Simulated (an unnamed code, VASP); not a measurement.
**One calculation of Ba2TiO4, two programs**

INCAR

```
SYSTEM = Ba2TiO4
ALGO = Normal
EDIFF = 1E-7
ENCUT = 520
GGA = PE
ISIF = 2
ISMEAR = -1
LASPH = .True.
LCHARG = .False.
LREAL = .False.
LWAVE = .False.
NBANDS = 37
NELM = 80
PREC = Accurate
SIGMA = 0.05
```

Contents of KPOINTS:

```
k-points
0
Gamma
  7 7 3
  0 0 0
```

Contents of POSCAR:

```
Ba2TiO4
1.0
    4.0344544435      0.0000000000      0.0000000000
    0.0000000000      4.0344544435      0.0000000000
    0.0000000000      0.0000000000      8.9037978278
Ba Ti O
2 1 4
Direct
    0.0000000000      0.0000000000      0.2744290000
    0.0000000000      0.0000000000      0.7255710000
    0.5000000000      0.5000000000      0.5000000000
    0.5000000000      0.0000000000      0.5000000000
    0.5000000000      0.5000000000      0.2733830000
    0.5000000000      0.5000000000      0.7266170000
    0.0000000000      0.5000000000      0.5000000000
```

Contents of input.yaml:

```yaml
crystal:
  lattice:
    - [4.0344544435, 0.0, 0.0]
    - [0.0, 4.0344544435, 0.0]
    - [0.0, 0.0, 8.9037978278]
  atoms:
    - { symbol: Ba, position: [0.0, 0.0, 0.274429] }
    - { symbol: Ba, position: [0.0, 0.0, 0.725571] }
    - { symbol: Ti, position: [0.5, 0.5, 0.5] }
    - { symbol: O, position: [0.5, 0.0, 0.5] }
    - { symbol: O, position: [0.5, 0.5, 0.273383] }
    - { symbol: O, position: [0.5, 0.5, 0.726617] }
    - { symbol: O, position: [0.0, 0.5, 0.5] }
hamiltonian:
  xc: pbe
  pseudopotentials: { kind: paw }
kpoints:
  mp_grid: { grid: [7, 7, 3] }
scf:
  occupations: { method: fermi_dirac, width: 0.05 }
output:
  forces: true
  stress: true
  eigenvalues: true
```

Change from the starting cell: volume scaled by 1.04.

Alike in both runs: task single point; functional PBE; k mesh 7 × 7 × 3; occupations fermi-dirac, width 0.05 eV; no spin polarisation.

```csv
,VASP,unnamed code
version,VASP 6.6.1,unnamed code
potentials or method,"VASP PAW PBE potentials, release 64 (Ba_sv, Ti_sv, O)",unnamed-code PAW
plane-wave cutoff (eV),520,420
valence electrons in the cell,56,56
```

```tsv
	VASP	unnamed code	unnamed code less VASP
gap on the k mesh at the Fermi level (eV)	1.86	1.88	+0.019
least direct gap on the mesh (eV)	1.91	1.95	+0.040
pressure (GPa)	-3.5	-4.5	-1.06
largest component of the traceless stress (GPa)	0.63	0.92	+0.287
rms of the force components (eV/Å)	0.169	0.212	+0.0425
```

Atom by atom the forces differ by 0.047 eV/Å (rms over components).

Caveats: spin-orbit coupling is left out, which moves the levels of the heavy elements; an odd mesh through Γ misses points on the zone boundary, where band edges often lie (VASP); odd divisions of the mesh miss points on the zone boundary, where band edges often lie, so the gap on the mesh can be too wide (unnamed code); the pressure holds a Pulay correction of +0.3 GPa for the finite cutoff (unnamed code).

Run times:

|  | VASP | unnamed code |
| --- | --- | --- |
| wall time | not given | 1.1 s |
| run on | 1 core | 4 threads |
| processor | Intel Xeon Platinum 8259CL (Skylake/Cascade Lake) | Intel Xeon Platinum 8488C (Sapphire Rapids) |
| launch command | `mpirun -np 1 vasp_std > vasp.out` | `dft run input.yaml --threads 4 --pin off --max-ram 10240MiB --backend cpu --events-out ev --progress --plain --runs-dir out` |

Each time is that of a single run on a shared host, so it is rough. A time includes anything else that the run computed. The unnamed code was a development build. These times show the scale of the cost.
